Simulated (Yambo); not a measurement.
# SnSeS (P3m1) in Yambo: notebook

One crystal, SnSeS, is run at these levels: LDA; tasks: optical spectrum.

All numbers are computed with Yambo 5.3.0; they aren't measurements. Logs are shortened: lines on timing, memory, paths and dates and some standing lists are left out, and cuts for length are marked.

### 1 The undisturbed crystal

The structure is trigonal, space group P3m1 (No. 156). Conventional cell: a = 3.760 Å, b = 3.760 Å, c = 6.364 Å, α = 90.00°, β = 90.00°, γ = 120.00°. Around Sn (site symmetry 3m) lie 3 S at 2.61 Å and 3 Se at 2.69 Å. Se (site symmetry 3m) is surrounded by 3 Sn at 2.69 Å. S (site symmetry 3m) is surrounded by 3 Sn at 2.61 Å.

The cell comes from a database or a generator and needn't be the stable form of this composition.

### 2 Optical spectrum, LDA (volume scaled by 1.04)

Contents of optics0.in:

```
optics
chi
Chimod= "IP"
% BndsRnXd
 1 | 33 |
%
% LongDrXd
 0 | 1 | 0 |
%
% QpntsRXd
 1 | 1 |
%
% EnRngeXd
 0 | 10 | eV
%
% DmRngeXd
 0.1 | 0.1 | eV
%
ETStpsXd= 300
```

Contents of scf.in:

```
&CONTROL
  calculation = 'scf'
  prefix = 'pwscf'
  outdir = './tmp'
  pseudo_dir = './pseudo'
/
&SYSTEM
  ibrav = 0
  A = 3.80968474
  nat = 3
  ntyp = 3
  ecutwfc = 69
  nbnd = 26
  occupations = 'smearing'
  smearing = 'fd'
  degauss = 0.00367493
  force_symmorphic = .true.
/
&ELECTRONS
  conv_thr = 6d-10
  electron_maxstep = 120
  mixing_beta = 0.5
/
ATOMIC_SPECIES
Sn   118.7100 Sn.upf
Se    78.9710 Se.upf
S     32.0600 S.upf
CELL_PARAMETERS alat
   0.9999999989    0.0000000000    0.0000000000
  -0.4999999995    0.8660254029    0.0000000000
   0.0000000000    0.0000000000    1.6924685965
ATOMIC_POSITIONS alat
Sn    -0.0000000001    0.5773502686    0.0129407164
Se     0.0000000000    0.0000000000    1.2824010572
S      0.4999999995    0.2886751343    0.3971285153
K_POINTS automatic
12 12 4 0 0 0
```

Contents of nscf.in:

```
&CONTROL
  calculation = 'nscf'
  prefix = 'pwscf'
  outdir = './tmp'
  pseudo_dir = './pseudo'
/
&SYSTEM
  ibrav = 0
  A = 3.80968474
  nat = 3
  ntyp = 3
  ecutwfc = 69
  nbnd = 38
  occupations = 'fixed'
  force_symmorphic = .true.
/
&ELECTRONS
  conv_thr = 1d-08
  diago_full_acc = .true.
  diago_thr_init = 1d-06
/
ATOMIC_SPECIES
Sn   118.7100 Sn.upf
Se    78.9710 Se.upf
S     32.0600 S.upf
CELL_PARAMETERS alat
   0.9999999989    0.0000000000    0.0000000000
  -0.4999999995    0.8660254029    0.0000000000
   0.0000000000    0.0000000000    1.6924685965
ATOMIC_POSITIONS alat
Sn    -0.0000000001    0.5773502686    0.0129407164
Se     0.0000000000    0.0000000000    1.2824010572
S      0.4999999995    0.2886751343    0.3971285153
K_POINTS automatic
6 6 4 0 0 0
```

Potentials or basis: PseudoDojo 0.4.1 SR LDA standard.

Run with:

```sh
$ OMP_NUM_THREADS=1 pw.x -in scf.in > scf.out
$ OMP_NUM_THREADS=1 pw.x -in nscf.in > nscf.out
$ cd tmp/pwscf.save; p2y; mv SAVE ../..; cd ../..
$ OMP_NUM_THREADS=1 yambo
$ OMP_NUM_THREADS=1 yambo -F optics0.in -J optics0 -C optics0_out
```

Yambo's report:

```text
[... sections 02.01 to 02.04 as in the set-up run ...]

  [02.05] Energies & Occupations
  ==============================

  [X] === General ===
  [X] Electronic Temperature                        :  0.000000  0.000000 [eV K]
  [X] Bosonic    Temperature                        :  0.000000  0.000000 [eV K]
  [X] Finite Temperature mode                       : no
  [X] El. density                                   :  0.44421E+24 [cm-3]
  [X] Fermi Level                                   :  6.066646 [eV]

  [X] === Gaps and Widths ===
  [X] Conduction Band Min                           :  0.583123 [eV]
  [X] Valence Band Max                              :  0.000000 [eV]
  [X] Filled Bands                                  :  18
  [X] Empty Bands                                   :   19   38
  [X] Direct Gap                                    :  0.766053 [eV]
  [X] Direct Gap localized at k                     :  1
  [X] Indirect Gap                                  :  0.583123 [eV]
  [X] Indirect Gap between kpts                     :   3  12
  [X] Last valence band width                       :  1.250670 [eV]
  [X] 1st conduction band width                     :  1.534883 [eV]

 [03] Transferred momenta grid and indexing
 ==========================================

 IBZ Q-points                                      :  24
 BZ  Q-points                                      :  144

 K/Q-points units:
 rlu = crystal or reduced units; cc = cartesian coordinates; iku = interal k-units

 Q [ 1]         [rlu]:  0.000000  0.000000  0.000000
 Q [ 2]         [rlu]:  0.000000  0.000000  0.250000
 Q [ 3]         [rlu]:  0.000000  0.000000 -0.500000
 Q [ 4]         [rlu]:  0.17556E-16  0.16667       0.0000
 Q [ 5]         [rlu]:  0.17556E-16  0.16667      0.25000
 Q [ 6]         [rlu]:  0.17556E-16  0.16667     -0.50000
 Q [ 7]         [rlu]:  0.35111E-16  0.33333       0.0000
 Q [ 8]         [rlu]:  0.35111E-16  0.33333      0.25000
 Q [ 9]         [rlu]:  0.35111E-16  0.33333     -0.50000
 Q [10]         [rlu]: -0.52667E-16 -0.50000       0.0000
 Q [11]         [rlu]: -0.52667E-16 -0.50000      0.25000
 Q [12]         [rlu]: -0.52667E-16 -0.50000     -0.50000
 Q [13]         [rlu]:  0.166667  0.166667  0.000000
 Q [14]         [rlu]:  0.166667  0.166667  0.250000
 Q [15]         [rlu]:  0.166667  0.166667 -0.500000
 Q [16]         [rlu]:  0.166667  0.333333  0.000000
 Q [17]         [rlu]:  0.166667  0.333333  0.250000
 Q [18]         [rlu]:  0.166667  0.333333 -0.500000
 Q [19]         [rlu]:  0.333333  0.333333  0.000000
 Q [20]         [rlu]:  0.333333  0.333333  0.250000
 Q [21]         [rlu]:  0.333333  0.333333 -0.500000
 Q [22]         [rlu]: -0.17556E-16 -0.16667      0.25000
 Q [23]         [rlu]: -0.35111E-16 -0.33333      0.25000
 Q [24]         [rlu]: -0.166667 -0.333333  0.250000

 [04] Dipoles
 ============

  [04.01] Setup: observables and procedures
  =========================================

  [WARNING] [x,Vnl] slows the Dipoles computation. To neglect it rename the ns.kb_pp file
  [WF-Oscillators/G space/Transverse up loader] Normalization (few states)  min/max  :  0.47705E-17   1.0000

  [WR./optics0//ndb.dipoles]------------------------------------------------------
   Brillouin Zone Q/K grids (IBZ/BZ)                :   24  144   24  144
   RL vectors                                       :   6461 [WF]
   Fragmentation                                    : yes
   Electronic Temperature                           :  0.000000 [K]
   Bosonic    Temperature                           :  0.000000 [K]
   DIP band range                                   :    1   33
   DIP band range limits                            :  18  19
   DIP e/h energy range                             : -1.000000 -1.000000 [eV]
   RL vectors in the sum                            :   6461
   [r,Vnl] included                                 : yes
   Bands ordered                                    : yes
   Direct v evaluation                              : no
   Approach used                                    : G-space v
   Dipoles computed                                 : R V P [G-space]
   Wavefunctions                                    : Slater exchange(X)+Perdew & Wang(C)

  [WARNING] [r,Vnl^pseudo] included in position and velocity dipoles.

  [WARNING] In case H contains other non local terms, these are neglected

 [05] Optics
 ===========

 [X-CG] R(p) Tot o/o(of R):    6249   38880     100
```

o-optics0.eps_q1_ip:

```text
# Absorption @ Q(1):   0.00000000      1.00000000      0.00000000    [q->0 direction]
#
# [ X ] Hartree size                              :  1
# [GEN] GF Energies                               : Slater exchange(X)+Perdew & Wang(C)
# [GEN] Green`s Function                          : T-ordered
#
# [GEN] Gauge                                     : Length
# [GEN] [r,Vnl] included                          : yes
#
#    E[1] [eV]          Im(eps)            Re(eps)
#
        0.000000           0.628079           14.97042
        0.033445           0.629504           14.97518
        0.066890           0.633823           14.98954
        0.100334           0.641160           15.01368
        0.133779           0.651737           15.04790
        0.167224           0.665884           15.09266
[... 292 lines left out ...]
        9.966555           1.648349          -2.172221
        10.00000           1.577988          -2.025278
#
```

It took 78 s on 1 thread of AMD EPYC 9R45 (Zen 5), shared host; peak memory 0.25 GiB.

Results:

- Band gap on the k mesh, mean-field level: 0.58 eV, indirect (least direct gap 0.77 eV)
- Electronic dielectric constant along the field: 14.97

Dielectric function (along the field direction of the input):
| energy (eV) | real part | imaginary part |
| --- | --- | --- |
| 0.27 | 15.30 | 0.74 |
| 0.77 | 15.54 | 6.45 |
| 1.27 | 15.66 | 3.46 |
| 1.77 | 10.75 | 5.48 |
| 2.31 | 14.46 | 6.69 |
| 2.81 | 20.28 | 11.30 |
| 3.31 | 11.97 | 18.11 |
| 3.85 | 5.18 | 11.21 |
| 4.35 | -0.17 | 9.75 |
| 4.85 | -3.22 | 8.51 |
| 5.38 | -1.74 | 10.29 |
| 5.89 | -1.87 | 6.38 |
| 6.39 | -4.00 | 6.54 |
| 6.92 | -3.43 | 3.80 |
| 7.42 | -1.95 | 3.29 |
| 7.93 | -1.25 | 3.82 |
| 8.46 | -2.76 | 4.06 |
| 8.96 | -2.03 | 2.31 |
| 9.46 | -1.91 | 3.17 |
| 10.00 | -2.03 | 1.58 |

Caveat: spectra need much finer meshes, so this one isn't converged; independent-particle spectra lack excitons; spin-orbit coupling is left out, which moves the levels of the heavy elements.

### 3 Optical spectrum, LDA (volume scaled by 1.04)

Contents of optics1.in:

```
optics
chi
Chimod= "HARTREE"
% BndsRnXd
 1 | 33 |
%
NGsBlkXd= 3 Ry
% LongDrXd
 0 | 1 | 0 |
%
% QpntsRXd
 1 | 1 |
%
% EnRngeXd
 0 | 10 | eV
%
% DmRngeXd
 0.05 | 0.05 | eV
%
ETStpsXd= 200
```

scf.in is that of step 2.

nscf.in is that of step 2.

Potentials or basis: PseudoDojo 0.4.1 SR LDA standard.

Run with:

```sh
$ OMP_NUM_THREADS=1 pw.x -in scf.in > scf.out
$ OMP_NUM_THREADS=1 pw.x -in nscf.in > nscf.out
$ cd tmp/pwscf.save; p2y; mv SAVE ../..; cd ../..
$ OMP_NUM_THREADS=1 yambo
$ OMP_NUM_THREADS=1 yambo -F optics1.in -J optics1 -C optics1_out
```

Yambo's report:

```text
[... sections 02.01 to 02.04 as in the set-up run ...]

  [02.05] Energies & Occupations
  ==============================

  [X] === General ===
  [X] Electronic Temperature                        :  0.000000  0.000000 [eV K]
  [X] Bosonic    Temperature                        :  0.000000  0.000000 [eV K]
  [X] Finite Temperature mode                       : no
  [X] El. density                                   :  0.44421E+24 [cm-3]
  [X] Fermi Level                                   :  6.066646 [eV]

  [X] === Gaps and Widths ===
  [X] Conduction Band Min                           :  0.583123 [eV]
  [X] Valence Band Max                              :  0.000000 [eV]
  [X] Filled Bands                                  :  18
  [X] Empty Bands                                   :   19   38
  [X] Direct Gap                                    :  0.766053 [eV]
  [X] Direct Gap localized at k                     :  1
  [X] Indirect Gap                                  :  0.583123 [eV]
  [X] Indirect Gap between kpts                     :   3  12
  [X] Last valence band width                       :  1.250670 [eV]
  [X] 1st conduction band width                     :  1.534883 [eV]

 [03] Transferred momenta grid and indexing
 ==========================================

 IBZ Q-points                                      :  24
 BZ  Q-points                                      :  144

 K/Q-points units:
 rlu = crystal or reduced units; cc = cartesian coordinates; iku = interal k-units

 Q [ 1]         [rlu]:  0.000000  0.000000  0.000000
 Q [ 2]         [rlu]:  0.000000  0.000000  0.250000
 Q [ 3]         [rlu]:  0.000000  0.000000 -0.500000
 Q [ 4]         [rlu]:  0.17556E-16  0.16667       0.0000
 Q [ 5]         [rlu]:  0.17556E-16  0.16667      0.25000
 Q [ 6]         [rlu]:  0.17556E-16  0.16667     -0.50000
 Q [ 7]         [rlu]:  0.35111E-16  0.33333       0.0000
 Q [ 8]         [rlu]:  0.35111E-16  0.33333      0.25000
 Q [ 9]         [rlu]:  0.35111E-16  0.33333     -0.50000
 Q [10]         [rlu]: -0.52667E-16 -0.50000       0.0000
 Q [11]         [rlu]: -0.52667E-16 -0.50000      0.25000
 Q [12]         [rlu]: -0.52667E-16 -0.50000     -0.50000
 Q [13]         [rlu]:  0.166667  0.166667  0.000000
 Q [14]         [rlu]:  0.166667  0.166667  0.250000
 Q [15]         [rlu]:  0.166667  0.166667 -0.500000
 Q [16]         [rlu]:  0.166667  0.333333  0.000000
 Q [17]         [rlu]:  0.166667  0.333333  0.250000
 Q [18]         [rlu]:  0.166667  0.333333 -0.500000
 Q [19]         [rlu]:  0.333333  0.333333  0.000000
 Q [20]         [rlu]:  0.333333  0.333333  0.250000
 Q [21]         [rlu]:  0.333333  0.333333 -0.500000
 Q [22]         [rlu]: -0.17556E-16 -0.16667      0.25000
 Q [23]         [rlu]: -0.35111E-16 -0.33333      0.25000
 Q [24]         [rlu]: -0.166667 -0.333333  0.250000

 [04] Dipoles
 ============

  [04.01] Setup: observables and procedures
  =========================================

  [WARNING] [x,Vnl] slows the Dipoles computation. To neglect it rename the ns.kb_pp file
  [WF-Oscillators/G space/Transverse up loader] Normalization (few states)  min/max  :  0.47705E-17   1.0000

  [WR./optics1//ndb.dipoles]------------------------------------------------------
   Brillouin Zone Q/K grids (IBZ/BZ)                :   24  144   24  144
   RL vectors                                       :   6461 [WF]
   Fragmentation                                    : yes
   Electronic Temperature                           :  0.000000 [K]
   Bosonic    Temperature                           :  0.000000 [K]
   DIP band range                                   :    1   33
   DIP band range limits                            :  18  19
   DIP e/h energy range                             : -1.000000 -1.000000 [eV]
   RL vectors in the sum                            :   6461
   [r,Vnl] included                                 : yes
   Bands ordered                                    : yes
   Direct v evaluation                              : no
   Approach used                                    : G-space v
   Dipoles computed                                 : R V P [G-space]
   Wavefunctions                                    : Slater exchange(X)+Perdew & Wang(C)

  [WARNING] [r,Vnl^pseudo] included in position and velocity dipoles.

  [WARNING] In case H contains other non local terms, these are neglected

 [05] Optics
 ===========

 [X-CG] R(p) Tot o/o(of R):    6249   38880     100
```

It took 83 s on 1 thread of AMD EPYC 9R45 (Zen 5), shared host; peak memory 0.44 GiB.

Results:

```
Band gap on the k mesh, mean-field level                              : 0.58 eV, indirect (least direct gap 0.77 eV)
Electronic dielectric constant along the field                        : 13.87
Electronic dielectric constant along the field, independent particles : 15.00
```

Dielectric function (along the field direction of the input):
| energy (eV) | real part | imaginary part |
| --- | --- | --- |
| 0.25 | 14.16 | 0.34 |
| 0.75 | 17.46 | 10.19 |
| 1.26 | 14.38 | 2.02 |
| 1.76 | 7.47 | 3.80 |
| 2.26 | 11.87 | 5.20 |
| 2.81 | 20.11 | 9.57 |
| 3.32 | 14.55 | 15.59 |
| 3.82 | 3.43 | 6.94 |
| 4.32 | -3.26 | 6.64 |
| 4.82 | -2.44 | 9.44 |
| 5.38 | -0.21 | 9.80 |
| 5.88 | -1.94 | 5.65 |
| 6.38 | -3.70 | 8.03 |
| 6.88 | -4.12 | 4.70 |
| 7.39 | -1.87 | 3.03 |
| 7.94 | -1.22 | 3.24 |
| 8.44 | -1.53 | 4.03 |
| 8.94 | -1.98 | 1.87 |
| 9.45 | -0.40 | 3.00 |
| 10.00 | -1.87 | 1.32 |

Caveat: spectra need much finer meshes, so this one isn't converged; these spectra lack excitons; spin-orbit coupling is left out, which moves the levels of the heavy elements.

(Part 1 of 2 ends here.)
